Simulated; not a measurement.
Bulk crystal (ZnS) after relaxation:

```yaml
crystal:
  lattice:
    - [0.00000, 2.72115, 2.72115]
    - [2.72115, 0.00000, 2.72115]
    - [2.72115, 2.72115, 0.00000]
  atoms:
    - { symbol: Zn, position: [0.00000, 0.00000, 0.00000] }
    - { symbol: S, position: [0.75000, 0.75000, 0.75000] }
```

Miller indices refer to the conventional cell of F-43m (No. 216), a = 5.442 Å, b = 5.442 Å, c = 5.442 Å, α = 90.00°, β = 90.00°, γ = 90.00°. The bulk's gap is 2.02 eV.

All numbers below come from DFT PBE, scalar-relativistic, plane waves, PAW. Cutoff 420 eV, Gaussian smearing of 0.05 eV, no spin polarisation. A dipole correction acts along the normal.

A relaxed slab with low-index faces, about a nanometre thick, has these properties:

For this slab, the surface energy (mean of both faces) is 0.42 J/m² and the gap of the slab on the mesh is 2.30 eV. The bulk valence band top under the vacuum level is 6.13 eV. The bulk conduction band bottom under the vacuum level is 4.11 eV.

Task: Which low-index plane was cut, and which atoms end it?

Result: The (110) plane, with ZnS in the top plane and ZnS in the bottom one as cut, before relaxation. The planes from bottom to top: ZnS, ZnS, ZnS, ZnS, ZnS, ZnS.

An odd mesh misses points on the zone edge, so a gap read on it can be too wide.

Wall times, where recorded: PBE cell relaxation (2 atoms), 5.1 s on 8 threads; PBE single point (2 runs, 2 to 12 atoms), 1.6 to 16 s each on 4 to 8 threads; PBE relaxation (12 atoms), 63 s on 4 threads. They ran on Intel Xeon Platinum 8259CL (Skylake/Cascade Lake) or Intel Xeon at 2.7 GHz. This isn't a like-for-like benchmark. The hosts were shared, so the times are rough. The program was a development build.
